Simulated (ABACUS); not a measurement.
**VS2 under changes of volume**

One of the cells (18.310 Å³/atom); the others are scaled copies at fixed shape and fractional positions:

```
CELL_PARAMETERS angstrom
3.26967 0.00000 0.00000
-1.63483 2.83161 0.00000
0.00000 0.00000 5.93307
ATOMIC_POSITIONS crystal
V 0.00000 0.00000 0.00000
S 0.33333 0.66667 0.23938
S 0.66667 0.33333 0.76062
```

The cell is a database's computed one.

| Quantity | Value |
| --- | --- |
| Program | ABACUS 3.10.1 |
| Functional | PBE |
| Potentials or basis | PseudoDojo NC SR 0.4.1 PBE standard |
| Cutoff | 1143 eV |
| Density cutoff | 4572 eV |
| Basis | plane waves |
| k mesh | 9 × 9 × 5 |
| Occupations | fermi-dirac, width 0.05 eV |
| Spin | collinear spin, ferromagnetic start |
| Starting moments | [2.0, 0.0, 0.0] μB |

```csv
volume (Å³/atom),energy over the lowest point (meV/atom),pressure (GPa),moment (μB per cell),largest force (eV/Å)
17.212,19.12,6.2,0.64,0.989
17.578,7.55,3.8,0.71,0.691
17.944,1.33,1.6,0.75,0.410
18.310,0.00,-0.4,0.79,0.150
18.677,3.05,-2.2,0.83,0.093
19.043,?,?,?,?
19.409,19.79,-5.0,0.94,0.534
```

Q: What does the run at 19.043 Å³/atom give?

A: Energy over the lowest point 9.86 meV/atom; pressure -3.7 GPa; moment 0.88 μB per cell; largest force 0.322 eV/Å.

Worked out: A Birch-Murnaghan fit of order 3 (a polynomial in V^(-2/3)) to the other rows has its minimum at 18.23 Å³/atom with B0 = V·E''(V) = 95 GPa and B' = 5.2 at fixed shape and positions, which overstates the stiffness. It gives 9.74 meV/atom at 19.043 Å³/atom, against the run's 9.86, and -dE/dV = -3.7 GPa, against -3.7. A parabola through the other rows of the moment, of slope 0.13 μB per Å³/atom there, gives 0.89 μB, against the run's 0.88.

Energies are extrapolated to zero smearing.

Caveats: this functional lacks dispersion, which binds the layers, so the pressure and a relaxed spacing across them are unreliable.

Run times: 7 timed runs behind this (PBE equation of state; inputs of 3 atoms) took 44 to 65 s of wall time each (median 49 s), on 4 MPI ranks of Intel Xeon Platinum 8488C (Sapphire Rapids). Launch command: `OMP_NUM_THREADS=1 mpirun -np 4 abacus > log`. The hosts were shared, so the times are rough.
